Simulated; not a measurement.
## One structure, 3 elements: TiH2, ZrH2, HfH2

Plane-wave DFT with scalar-relativistic PAW potentials, cutoff 420 eV, Γ-centred meshes chosen by cell and gap, Gaussian smearing with energies taken to zero width. Every cell was relaxed (cell and atoms) in a run of its own, within the symmetry of its start. Functional: LDA.

All members share space group I4/mmm and the same sites; only the element on one set of sites changes (Ti, Zr, Hf). Members needn't be the stable form of their composition. Energies over the elements, where given, are against the elements' standard states in the same functional (H₂, N₂, O₂ and halogens uncorrected, Hg as a solid). The first member:

Space group I4/mmm (No. 139). a = 3.153 Å, b = 3.153 Å, c = 4.102 Å, α = 90.00°, β = 90.00°, γ = 90.00°
| atom | site | symmetry | x | y | z |
| --- | --- | --- | --- | --- | --- |
| Ti | 2a | 4/mmm | 0.0000 | 0.0000 | 0.0000 |
| H | 4d | -4m2 | 0.0000 | 0.5000 | 0.2500 |

Problem. How do size, gap and binding change down the group?

Solution.
| compound | V (Å³/atom) | a (Å) | c (Å) | energy over elements (eV/atom) |
| --- | --- | --- | --- | --- |
| TiH2 | 6.80 | 3.153 | 4.102 | -0.707 |
| ZrH2 | 8.77 | 3.494 | 4.312 | -0.775 |
| HfH2 | 8.28 | 3.443 | 4.193 | -0.688 |

Over the series the volume has no steady trend down the group (least for Ti); all are metallic on the mesh; binding against the elements is strongest for Zr. Hf is no larger than Zr here (8.28 against 8.77 Å³/atom), as one expects from the lanthanide contraction and relativistic shrinking of 6s.

Spin-orbit coupling is left out, which matters for the bands of heavy elements.

Time and hardware: 7 timed runs behind this (inputs of 2 to 3 atoms) took 3.1 to 73 s of wall time each (median 10 s), on 1 to 4 threads of Arm Neoverse V1 or Arm Neoverse V2 (where recorded). Launch command of the longest: `dft run input.yaml --threads 1 --pin off --max-ram 3072MiB --backend cpu --events-out ev --progress --plain --runs-dir out`. Some hosts were shared, so the times are rough. The program was a development build.
